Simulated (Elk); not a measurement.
## Cr: equation of state with PBEsol

Cr:

```
Cr
1.0
    -1.48445    1.48445    1.48445
     1.48445   -1.48445    1.48445
     1.48445    1.48445   -1.48445
Cr
1
Direct
  0.00000 0.00000 0.00000
```

| Quantity | Value |
| --- | --- |
| Program | Elk 11.2.3 (patched build) |
| Task | equation of state |
| Functional | PBEsol |
| Potentials or basis | APW+lo converged |
| rgkmax | 10 |
| k mesh | 12 × 12 × 12 |
| Occupations | fermi-dirac, width 0.05 eV |
| Spin | collinear spin, ferromagnetic start |
| Seed fields in the spheres | [3.0] a.u. |

| Item | Value |
| --- | --- |
| Equilibrium volume | 11.13 Å³/atom (rough: see the caveat) |
| Bulk modulus | 285 GPa (rough) |

Energy against volume, from the lowest point:
```csv
volume (Å³/atom),energy (meV/atom)
12.299,0.00
12.561,40.23
12.823,85.93
13.084,136.45
13.346,191.21
13.608,249.66
13.870,311.36
```

All runs of the series together: 17 min on 2 threads of Arm Neoverse V1 (shared host).

Caveat: the minimum lies near or beyond the end of the volumes run; no other magnetic states were tried.
